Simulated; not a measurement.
Take a crystal in which Si has been replaced by C on all its sites, with the cell rescaled by a rough guess (in some cases also distorted within its space group) and nothing relaxed:

```
C Mo
1.0
     2.91239    0.00000    0.00000
    -1.45619    2.52220    0.00000
     0.00000    0.00000    3.46928
C Mo
1 1
Direct
  0.00000 0.00000 0.00000
  0.33333 0.66667 0.50000
```

The calculation used an electronic-structure code, DFT PBEsol, scalar-relativistic, plane waves, PAW.

Plane waves to 420 eV, a k mesh through Γ of 18×18×12 on the computed 2-atom cell and Gaussian smearing (0.10 eV); no spin polarisation.

**Question.** Will this cell want to expand or contract, and how hard?

**Answer.** The pressure is -49.3 GPa (positive in compression), so the cell would contract.

**Question.** Is it a metal on this mesh?

**Answer.** Yes, a band crosses the Fermi level.

**Question.** What is its energy against the elements in their standard states?

**Answer.** +0.786 eV/atom at this unrelaxed geometry, with the elements in the same functional.

Run times: 3 timed runs behind this took 0.39 to 11 s of wall time each, on 1 to 4 threads (processor not recorded). Of these: PBEsol single point, 11 s on one thread. The program was a development build.
